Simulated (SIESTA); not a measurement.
Runs of SIESTA 5.4.2 on LaN. It takes space group P4/nmm (No. 129, tetragonal). The conventional cell has a = 4.458 Å, b = 4.458 Å, c = 3.756 Å, α = 90.00°, β = 90.00°, γ = 90.00°. Around La (site symmetry 4mm) lie 4 N at 2.44 Å. N (site symmetry -4m2) has 4 La at 2.44 Å as nearest neighbours. The cell comes from a database or a generator and needn't be the stable form of this composition.

```tsv
task	level	potentials or basis	gap on the mesh (eV)	pressure (GPa)	V0 of scaled cells (Å³/atom)	B0 (GPa)	largest force (eV/Å)
band structure	PBEsol	PseudoDojo 0.4 standard (PBEsol files), DZP (energy shift 0.003 Ry; two zetas on semicore shells)	1.08	(a)	-	-	0.57
equation of state	LDA	PseudoDojo 0.4 standard (PBE and LDA files), DZP (energy shift 0.003 Ry; two zetas on semicore shells)	-	-	18.88	118	-
equation of state	PBEsol	PseudoDojo 0.4 standard (PBEsol files), DZP (energy shift 0.003 Ry; two zetas on semicore shells)	-	-	(c)	112	-
band structure	BLYP	PseudoDojo 0.4 standard (PBE files), DZP (energy shift 0.003 Ry; two zetas on semicore shells)	(b)	13.3	-	-	0.87
band structure	LDA	PseudoDojo 0.4 standard (PBE and LDA files), DZP (energy shift 0.003 Ry; two zetas on semicore shells)	1.04	1.4	-	-	0.49
```

Alike in all rows: no spin polarisation; cell as given; k mesh 6 × 6 × 7; smearing fermi-dirac 0.05 eV; grid cutoff 800 Ry; energy shift 0.003 Ry.

Question: Estimate the missing entries.

Answer: (a) 3.7; (b) 1.20; (c) 19.25.

Caveats: the basis of atomic orbitals isn't converged, which shifts pressures, moduli and gaps; spin-orbit coupling is left out, which moves the levels of the heavy elements (some runs); the potentials were made for another functional, which shifts forces and pressure (some runs); the cell was scaled at fixed shape and fractional positions, which overstates the stiffness of a crystal with free parameters, most of all of layers and chains (some runs).

A k mesh can miss the band edges, and the runs leave out spin-orbit coupling on La.

Not every run made on this cell is shown here.

Wall time of the runs with 4 atoms in the input: LDA band structure, 2.5 min; BLYP band structure, 6.1 min; PBEsol band structure, 6.6 min; PBEsol equation of state, 13 min; LDA equation of state, 16 min. They ran on one thread of various Arm Neoverse and Intel Xeon processors. This isn't a like-for-like benchmark. The hosts were shared with other jobs, which can slow a run.
